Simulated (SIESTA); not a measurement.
**ThS: relaxation of the atoms with VV10**

The system is ThS.

```
Th S
1.0
     0.00000    2.84100    2.84100
     2.84100    0.00000    2.84100
     2.84100    2.84100    0.00000
Th S
1 1
Direct
  0.99872 0.00289 0.99598
  0.49748 0.50298 0.50209
```

The cell isn't the ideal one: atoms moved at random, drawn with an rms of 0.02 Å.

```json
{
 "Program": "SIESTA 5.4.2",
 "Task": "relaxation of the atoms",
 "Functional": "VV10",
 "Potentials or basis": "PseudoDojo 0.4 standard with unnamed-code NC actinides (PBE files, fully relativistic)",
 "Basis": "TZTP (energy shift 0.02 Ry; radii capped at 9.5 bohr)",
 "Grid cutoff": "800 Ry",
 "Energy shift": "0.02 Ry",
 "k mesh": "6 × 6 × 6",
 "Occupations": "fermi-dirac, width 0.05 eV",
 "Spin": "non-collinear spin, ferromagnetic start, spin-orbit coupling",
 "Starting moments": "[[0.354, 0.354, 0.0], [0.0, 0.0, 0.0]] μB",
 "optimiser": "CG",
 "force tolerance": "0.01 eV/Å"
}
```

```json
{
 "Energy gained by relaxing": "1.4 meV/atom",
 "Ionic steps": "3",
 "Pressure after relaxing": "10.6 GPa",
 "Largest force after relaxing": "0.005 eV/Å",
 "Band gap on the k mesh": "none (metal or under the smearing width)",
 "Net moment": "0.54 μB per cell",
 "Hirshfeld charges": "Th -0.03; S +0.03 e",
 "Voronoi charges": "Th +0.08; S -0.08 e"
}
```

Forces in eV/Å, atoms in the order of the input:
```
Th   0.000  0.001  0.002
S   -0.002  0.004 -0.003
```

Step by step:
```
step  energy change (eV)  largest force (eV/Å)
   1              0.0000                0.2431
   2              0.0746                1.2770
   3             -0.0027                0.0052
```

Final structure:
```cif
data_structure
_symmetry_space_group_name_H-M 'P 1'
_symmetry_Int_Tables_number 1
_cell_length_a 4.0178
_cell_length_b 4.0178
_cell_length_c 4.0178
_cell_angle_alpha 60.000
_cell_angle_beta 60.000
_cell_angle_gamma 60.000
_cell_volume 45.86
loop_
_atom_site_label
_atom_site_type_symbol
_atom_site_fract_x
_atom_site_fract_y
_atom_site_fract_z
_atom_site_occupancy
Th1 Th 0.99807 0.00291 0.99905 1
S1 S 0.49811 0.50294 0.49902 1
```

Moments on the atoms (μB; x, y, z):
```
Th  -0.35 -0.35  0.00
S   -0.04 -0.04  0.00
```

Wall time 30 min on 1 thread of Arm Neoverse V1, on a shared host, peak memory 0.8 GiB.

Caveat: semicore shells carry a single zeta, which can move pressures by several GPa and volumes by a few percent; the valence orbitals were made in a potential fitted to the semicore shell under them, which widens gaps by tenths of an eV or more; the non-local part is tabulated coarsely and may be off by about a percent; the potentials were made for another functional, which shifts forces and pressure; the basis of atomic orbitals isn't converged, which shifts pressures, moduli and gaps.
